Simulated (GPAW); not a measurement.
# ScCu (Pm-3m) in GPAW: further runs

The runs below take ScCu through phonons, elastic constants, with PBEsol+D3(BJ)+ATM, vdW-DF2, r2SCAN+D3(BJ)+ATM, TASK.

All numbers are computed with GPAW 26.7.0; they aren't measurements. Logs are shortened: lines on timing, memory, paths and dates and some standing lists are left out, and cuts for length are marked. The log counts tension as positive stress, the text compression.

## Step 1: The structure

It takes space group Pm-3m (No. 221, cubic). The conventional cell has a = 3.256 Å, b = 3.256 Å, c = 3.256 Å, α = 90.00°, β = 90.00°, γ = 90.00°. Around Cu (site symmetry m-3m) lie 8 Sc at 2.82 Å. Sc (site symmetry m-3m) has 8 Cu at 2.82 Å as nearest neighbours.

## Step 2: Phonons, PBEsol+D3(BJ)+ATM

The input, run.py:

```python
import json
import numpy as np
from ase import Atoms
from ase.calculators.mixing import SumCalculator
from ase.constraints import FixSymmetry
from ase.filters import FrechetCellFilter
from ase.io import write
from ase.optimize import BFGS
from ase.spacegroup import crystal
from dftd3.ase import DFTD3
from phonopy import Phonopy
from phonopy.structure.atoms import PhonopyAtoms
from gpaw import GPAW, PW, setup_paths

setup_paths.insert(0, '.')

# Cu 1a
# Sc 1b
atoms = crystal(['Cu', 'Sc'],
                basis=[[0.0, 0.0, 0.0],
                       [0.5, 0.5, 0.5]],
                spacegroup=221, setting=1,  # Pm-3m
                cellpar=[3.256, 3.256, 3.256, 90.0, 90.0, 90.0],
                primitive_cell=True)

calc = GPAW(mode=PW(600),
            xc='PBEsol',
            kpts={'size': (8, 8, 8), 'gamma': True},
            occupations={'name': 'fermi-dirac', 'width': 0.05},
            nbands=23,
            convergence={'density': 1e-06, 'eigenstates': 1e-09},
            maxiter=150,
            txt='gpaw.txt')
atoms.calc = SumCalculator([calc, DFTD3(damping='d3bj', params_tweaks=dict(method='pbesol', atm=True))])
atoms.set_constraint(FixSymmetry(atoms))
BFGS(FrechetCellFilter(atoms), trajectory='relax.traj', logfile='-').run(fmax=0.005, steps=40)
atoms.set_constraint()
energy = atoms.get_potential_energy()
forces = atoms.get_forces()
stress = atoms.get_stress()
calc.write('gs.gpw')
write('result.traj', atoms)
print('Cell:', atoms.cell.cellpar().round(4))
print(atoms.get_scaled_positions().round(5))

def force_constants(scale):
    unit = PhonopyAtoms(symbols=atoms.get_chemical_symbols(), cell=atoms.cell[:] * scale**(1 / 3),
                        scaled_positions=atoms.get_scaled_positions())
    ph = Phonopy(unit, supercell_matrix=np.diag([1, 1, 1]), primitive_matrix=np.eye(3), symprec=1e-4)
    ph.generate_displacements(distance=0.03)
    forces = []
    for i, sc in enumerate(ph.supercells_with_displacements):
        a = Atoms(sc.symbols, cell=sc.cell, scaled_positions=sc.scaled_positions, pbc=True)
        c = GPAW(mode=PW(510),
                 xc='PBEsol',
                 kpts={'size': (8, 8, 8), 'gamma': True},
                 occupations={'name': 'fermi-dirac', 'width': 0.05},
                 nbands=23,
                 convergence={'density': 1e-06, 'eigenstates': 1e-09},
                 maxiter=150,
                 txt=f'disp-{scale:.3f}-{i:02d}.txt')
        a.calc = SumCalculator([c, DFTD3(damping='d3bj', params_tweaks=dict(method='pbesol', atm=True))])
        f = a.get_forces()
        forces.append(f - f.mean(axis=0))
        print(f'displacement {i}: drift', f.mean(axis=0).round(5), flush=True)
    ph.forces = forces
    ph.produce_force_constants()
    ph.symmetrize_force_constants()
    return ph

qpoints = [[0.0, 0.0, 0.0]]
results = {}
for scale in [1.0]:
    ph = force_constants(scale)
    ph.run_qpoints(qpoints)
    nu = ph.qpoints.frequencies * 33.35641  # THz to cm^-1
    results[f'{scale:.3f}'] = nu.tolist()
    for qp, f in zip(qpoints, nu):
        print(scale, np.round(qp, 4), f.round(2))
json.dump(results, open('phonons.json', 'w'))
```

Potentials or basis: PAW data sets generated in the run's folder for this functional, pw.

The run is started by

```bash
$ gpaw-setup -f PBEsol Cu Sc
$ OMP_NUM_THREADS=1 python run.py
```

gpaw.txt:

```text
__  _  _
 | _ |_)|_||  |
 |__||  | ||/\| - 26.7.0

Input parameters:
  mode=PW(ecut=600.0),
  convergence={'density': 1e-06, 'eigenstates': 1e-09},
  kpts=MonkhorstPack(size=(8, 8, 8), gamma=True),
  maxiter=150,
  nbands=23,
  occupations=Occupations(name='fermi-dirac', width=0.05),
  xc=XC(name='PBEsol')

Diagonalizing LCAO Hamiltonian
Converting LCAO to pw mode
   .-------.
  /|       |
 * |       |
 | |  Sc   |
 | .-------.
 |/       /
 Cu------*

Atoms  # Å, Bohr magnetons
|   | symbol |        x |        y |        z |    initial magnetic moments |
|---|--------|----------|----------|----------|-----------------------------|
| 0 |     Cu | 0.000000 | 0.000000 | 0.000000 | ( 0.0000,  0.0000,  0.0000) |
| 1 |     Sc | 1.628000 | 1.628000 | 1.628000 | ( 0.0000,  0.0000,  0.0000) |

Unit cell  # Å
| periodic |        x |        y |        z |  lengths |    angles |
|----------|----------|----------|----------|----------|-----------|
|      yes | 3.256000 | 0.000000 | 0.000000 | 3.256000 | 90.000000 |
|      yes | 0.000000 | 3.256000 | 0.000000 | 3.256000 | 90.000000 |
|      yes | 0.000000 | 0.000000 | 3.256000 | 3.256000 | 90.000000 |

Number of symmetries: 48
Symmetry operations  # r_c * U_cc + t_c -> r_c
|    | kind |            matrix            |
|----|------|------------------------------|
|  0 |  E   |  1, 0, 0,  0, 1, 0,  0, 0, 1 |
|  1 |  σ   |  1, 0, 0,  0, 1, 0,  0, 0,-1 |
|  2 |  σ   |  1, 0, 0,  0, 0, 1,  0, 1, 0 |
|  3 |  C4  |  1, 0, 0,  0, 0, 1,  0,-1, 0 |
|  4 |  C4  |  1, 0, 0,  0, 0,-1,  0, 1, 0 |
|  5 |  σ   |  1, 0, 0,  0, 0,-1,  0,-1, 0 |
|  6 |  σ   |  1, 0, 0,  0,-1, 0,  0, 0, 1 |
|  7 |  C2  |  1, 0, 0,  0,-1, 0,  0, 0,-1 |
|  8 |  σ   |  0, 1, 0,  1, 0, 0,  0, 0, 1 |
|  9 |  C2  |  0, 1, 0,  1, 0, 0,  0, 0,-1 |
| 10 |  C3  |  0, 1, 0,  0, 0, 1,  1, 0, 0 |
| 11 |  S6  |  0, 1, 0,  0, 0, 1, -1, 0, 0 |
| 12 |  S6  |  0, 1, 0,  0, 0,-1,  1, 0, 0 |
| 13 |  C3  |  0, 1, 0,  0, 0,-1, -1, 0, 0 |
[... 167 lines left out ...]
SCF iterations
|iter     | |      energy | eigst |  dens |
|---------|-|-------------|-------|-------|
|iter:   1| |  -12.739852 | +0.30 |       |
|iter:   2| |  -10.531143 | -1.24 | -0.77 |
|iter:   3| |  -10.067451 | -2.05 | -1.10 |
|iter:   4| |   -9.855296 | -1.73 | -1.29 |
|iter:   5| |   -9.820249 | -2.96 | -1.71 |
|iter:   6| |   -9.803601 | -2.76 | -1.92 |
|iter:   7| |   -9.803940 | -4.18 | -2.16 |
|iter:   8| |   -9.799008c| -3.94 | -2.29 |
|iter:   9| |   -9.798750c| -5.20 | -2.80 |
|iter:  10| |   -9.798625c| -5.18 | -3.02 |
|iter:  11| |   -9.798625c| -7.05 | -3.89 |
|iter:  12| |   -9.798625c| -7.62 | -4.25 |
|iter:  13| |   -9.798625c| -8.29 | -4.73 |
|iter:  14| |   -9.798625c| -9.61c| -6.13c|

Converged in 14 steps
Energy contributions relative to reference atoms: (reference = -65748.576117)

Energy contributions:
  Kinetic:         -18.531210
  Coulomb:          14.645968
  Zero:              0.190314
  External:          0.000000
  Xc:               -6.095924
  Entropy:          -0.015544
  Spinorbit:         0.000000
  ----------------------------
  Free energy:      -9.806397
  Extrapolated:     -9.798625
[... 31 lines left out ...]
Stress tensor  # eV/Ang^3
|        x |        y |        z |
|----------|----------|----------|
| 0.022554 | 0.000000 | 0.000000 |
| 0.000000 | 0.022554 | 0.000000 |
| 0.000000 | 0.000000 | 0.022554 |

Forces  # eV/Ang
|       x |        y |       z |
|---------|----------|---------|
| 0.00000 | -0.00000 | 0.00000 |  # Cu   0
| 0.00000 |  0.00000 | 0.00000 |  # Sc   1

Interpolating wave functions to new cell
   .-------.
  /|       |
 * |       |
 | |  Sc   |
 | .-------.
 |/       /
 Cu------*

Atoms  # Å, Bohr magnetons
|   | symbol |        x |        y |        z |    initial magnetic moments |
|---|--------|----------|----------|----------|-----------------------------|
| 0 |     Cu | 0.000000 | 0.000000 | 0.000000 | ( 0.0000,  0.0000,  0.0000) |
| 1 |     Sc | 1.618961 | 1.618961 | 1.618961 | ( 0.0000,  0.0000,  0.0000) |

Unit cell  # Å
| periodic |        x |        y |        z |  lengths |    angles |
|----------|----------|----------|----------|----------|-----------|
|      yes | 3.237922 | 0.000000 | 0.000000 | 3.237922 | 90.000000 |
|      yes | 0.000000 | 3.237922 | 0.000000 | 3.237922 | 90.000000 |
|      yes | 0.000000 | 0.000000 | 3.237922 | 3.237922 | 90.000000 |

Number of symmetries: 48
Symmetry operations  # r_c * U_cc + t_c -> r_c
|    | kind |            matrix            |
|----|------|------------------------------|
|  0 |  E   |  1, 0, 0,  0, 1, 0,  0, 0, 1 |
|  1 |  σ   |  1, 0, 0,  0, 1, 0,  0, 0,-1 |
|  2 |  σ   |  1, 0, 0,  0, 0, 1,  0, 1, 0 |
|  3 |  C4  |  1, 0, 0,  0, 0, 1,  0,-1, 0 |
|  4 |  C4  |  1, 0, 0,  0, 0,-1,  0, 1, 0 |
|  5 |  σ   |  1, 0, 0,  0, 0,-1,  0,-1, 0 |
|  6 |  σ   |  1, 0, 0,  0,-1, 0,  0, 0, 1 |
|  7 |  C2  |  1, 0, 0,  0,-1, 0,  0, 0,-1 |
|  8 |  σ   |  0, 1, 0,  1, 0, 0,  0, 0, 1 |
|  9 |  C2  |  0, 1, 0,  1, 0, 0,  0, 0,-1 |
| 10 |  C3  |  0, 1, 0,  0, 0, 1,  1, 0, 0 |
| 11 |  S6  |  0, 1, 0,  0, 0, 1, -1, 0, 0 |
| 12 |  S6  |  0, 1, 0,  0, 0,-1,  1, 0, 0 |
| 13 |  C3  |  0, 1, 0,  0, 0,-1, -1, 0, 0 |
[... 227 lines left out ...]
Stress tensor  # eV/Ang^3
|        x |        y |        z |
|----------|----------|----------|
| 0.013638 | 0.000000 | 0.000000 |
| 0.000000 | 0.013638 | 0.000000 |
| 0.000000 | 0.000000 | 0.013638 |

Forces  # eV/Ang
|        x |        y |       z |
|----------|----------|---------|
|  0.00000 |  0.00000 | 0.00000 |  # Cu   0
| -0.00000 | -0.00000 | 0.00000 |  # Sc   1

Interpolating wave functions to new cell

            Sc

       Cu

Atoms  # Å, Bohr magnetons
|   | symbol |        x |        y |        z |    initial magnetic moments |
|---|--------|----------|----------|----------|-----------------------------|
| 0 |     Cu | 0.000000 | 0.000000 | 0.000000 | ( 0.0000,  0.0000,  0.0000) |
| 1 |     Sc | 1.582485 | 1.582485 | 1.582485 | ( 0.0000,  0.0000,  0.0000) |

Unit cell  # Å
| periodic |        x |        y |         z |  lengths |    angles |
|----------|----------|----------|-----------|----------|-----------|
|      yes | 3.164970 | 0.000000 | -0.000000 | 3.164970 | 90.000000 |
|      yes | 0.000000 | 3.164970 |  0.000000 | 3.164970 | 90.000000 |
|      yes | 0.000000 | 0.000000 |  3.164970 | 3.164970 | 90.000000 |

Number of symmetries: 48
Symmetry operations  # r_c * U_cc + t_c -> r_c
|    | kind |            matrix            |
|----|------|------------------------------|
|  0 |  E   |  1, 0, 0,  0, 1, 0,  0, 0, 1 |
|  1 |  σ   |  1, 0, 0,  0, 1, 0,  0, 0,-1 |
|  2 |  σ   |  1, 0, 0,  0, 0, 1,  0, 1, 0 |
|  3 |  C4  |  1, 0, 0,  0, 0, 1,  0,-1, 0 |
|  4 |  C4  |  1, 0, 0,  0, 0,-1,  0, 1, 0 |
|  5 |  σ   |  1, 0, 0,  0, 0,-1,  0,-1, 0 |
|  6 |  σ   |  1, 0, 0,  0,-1, 0,  0, 0, 1 |
|  7 |  C2  |  1, 0, 0,  0,-1, 0,  0, 0,-1 |
|  8 |  σ   |  0, 1, 0,  1, 0, 0,  0, 0, 1 |
|  9 |  C2  |  0, 1, 0,  1, 0, 0,  0, 0,-1 |
| 10 |  C3  |  0, 1, 0,  0, 0, 1,  1, 0, 0 |
| 11 |  S6  |  0, 1, 0,  0, 0, 1, -1, 0, 0 |
| 12 |  S6  |  0, 1, 0,  0, 0,-1,  1, 0, 0 |
| 13 |  C3  |  0, 1, 0,  0, 0,-1, -1, 0, 0 |
[... 220 lines left out ...]
|         16 |        15.015 |     0.000 |
|         17 |        15.015 |     0.000 |
|        ... |               |           |
|         22 |        26.907 |     0.000 |

No gap
No difference between direct/indirect transitions

Stress tensor  # eV/Ang^3
|         x |         y |         z |
|-----------|-----------|-----------|
| -0.030089 |  0.000000 |  0.000000 |
|  0.000000 | -0.030089 |  0.000000 |
|  0.000000 |  0.000000 | -0.030089 |

Forces  # eV/Ang
|        x |        y |        z |
|----------|----------|----------|
|  0.00000 |  0.00000 |  0.00000 |  # Cu   0
| -0.00000 | -0.00000 | -0.00000 |  # Sc   1

Interpolating wave functions to new cell

            Sc

       Cu

Atoms  # Å, Bohr magnetons
|   | symbol |        x |        y |        z |    initial magnetic moments |
|---|--------|----------|----------|----------|-----------------------------|
| 0 |     Cu | 0.000000 | 0.000000 | 0.000000 | ( 0.0000,  0.0000,  0.0000) |
| 1 |     Sc | 1.585753 | 1.585753 | 1.585753 | ( 0.0000,  0.0000,  0.0000) |

Unit cell  # Å
| periodic |         x |         y |        z |  lengths |    angles |
|----------|-----------|-----------|----------|----------|-----------|
|      yes |  3.171506 | -0.000000 | 0.000000 | 3.171506 | 90.000000 |
|      yes | -0.000000 |  3.171506 | 0.000000 | 3.171506 | 90.000000 |
|      yes | -0.000000 |  0.000000 | 3.171506 | 3.171506 | 90.000000 |

Number of symmetries: 48
Symmetry operations  # r_c * U_cc + t_c -> r_c
|    | kind |            matrix            |
|----|------|------------------------------|
|  0 |  E   |  1, 0, 0,  0, 1, 0,  0, 0, 1 |
|  1 |  σ   |  1, 0, 0,  0, 1, 0,  0, 0,-1 |
|  2 |  σ   |  1, 0, 0,  0, 0, 1,  0, 1, 0 |
|  3 |  C4  |  1, 0, 0,  0, 0, 1,  0,-1, 0 |
|  4 |  C4  |  1, 0, 0,  0, 0,-1,  0, 1, 0 |
|  5 |  σ   |  1, 0, 0,  0, 0,-1,  0,-1, 0 |
|  6 |  σ   |  1, 0, 0,  0,-1, 0,  0, 0, 1 |
|  7 |  C2  |  1, 0, 0,  0,-1, 0,  0, 0,-1 |
|  8 |  σ   |  0, 1, 0,  1, 0, 0,  0, 0, 1 |
|  9 |  C2  |  0, 1, 0,  1, 0, 0,  0, 0,-1 |
| 10 |  C3  |  0, 1, 0,  0, 0, 1,  1, 0, 0 |
| 11 |  S6  |  0, 1, 0,  0, 0, 1, -1, 0, 0 |
| 12 |  S6  |  0, 1, 0,  0, 0,-1,  1, 0, 0 |
| 13 |  C3  |  0, 1, 0,  0, 0,-1, -1, 0, 0 |
[... 219 lines left out ...]
|         16 |        14.914 |     0.000 |
|         17 |        14.914 |     0.000 |
|        ... |               |           |
|         22 |        26.789 |     0.000 |

No gap
No difference between direct/indirect transitions

Stress tensor  # eV/Ang^3
|         x |         y |         z |
|-----------|-----------|-----------|
| -0.025617 |  0.000000 |  0.000000 |
|  0.000000 | -0.025617 |  0.000000 |
|  0.000000 |  0.000000 | -0.025617 |

Forces  # eV/Ang
|        x |       y |       z |
|----------|---------|---------|
| -0.00000 | 0.00000 | 0.00000 |  # Cu   0
| -0.00000 | 0.00000 | 0.00000 |  # Sc   1

# Writing to gs.gpw (mode='')
```

Run time: 2.8 min. Hardware: 1 thread of Intel Xeon at 2.80GHz (Skylake/Cascade Lake), shared host; peak memory 0.29 GiB.

Results:

- Free energy: -10.7081 eV
- Relaxed volume: 15.95 Å³/atom
- Relaxed cell: a = 3.172 Å, b = 3.172 Å, c = 3.172 Å, α = 90.00°, β = 90.00°, γ = 90.00°
- Space group after relaxing (to 0.05 Å): Pm-3m (No. 221)
- Pressure after relaxing: 0.0 GPa
- Band gap on the k mesh: none (metal or under the smearing width)
- Highest phonon frequency at Γ: 211 cm⁻¹
- Dispersion energy per atom: -0.451 eV

Final structure:
```
Cu Sc
1.0
     3.17151    0.00000    0.00000
     0.00000    3.17151    0.00000
     0.00000    0.00000    3.17151
Cu Sc
1 1
Cartesian
  0.0000 0.0000 0.0000
  1.5858 1.5858 1.5858
```

Levels at points of the mesh, in eV from the Fermi level:
| k point | band 7 | band 8 | band 9 | band 10 | band 11 | band 12 | band 13 | band 14 | band 15 | band 16 |
| --- | --- | --- | --- | --- | --- | --- | --- | --- | --- | --- |
| (0.00, 0.00, 0.00) | -4.24 | -3.27 | -3.27 | -3.27 | 0.45 | 0.45 | 3.38 | 3.38 | 3.38 | 7.09 |
| (0.50, 0.00, 0.00) | -3.54 | -3.38 | -3.38 | -3.16 | -2.23 | 0.16 | 1.39 | 1.39 | 3.28 | 4.56 |
| (0.50, 0.50, 0.00) | -3.64 | -3.64 | -2.90 | -1.97 | 0.10 | 0.10 | 0.89 | 2.66 | 2.66 | 4.11 |
| (0.50, 0.50, 0.50) | -3.76 | -2.89 | -2.89 | -1.73 | -1.73 | -1.73 | 3.39 | 4.19 | 4.19 | 6.65 |

Phonon frequencies in cm⁻¹ (negative: imaginary):
| q point | frequencies |
| --- | --- |
| (0.000, 0.000, 0.000) | 0 0 0 211 211 211 |

Caveat: with these Cu and Au data sets, volumes or pressures lay over 1.5 % or 2 GPa off other programs in two to four cells of ten; the cutoff is short for stress and forces, so pressures can be off by a GPa or more; pairwise dispersion overbinds metals, which lowers pressure and volume.

(Continued in part 2 of 3.)
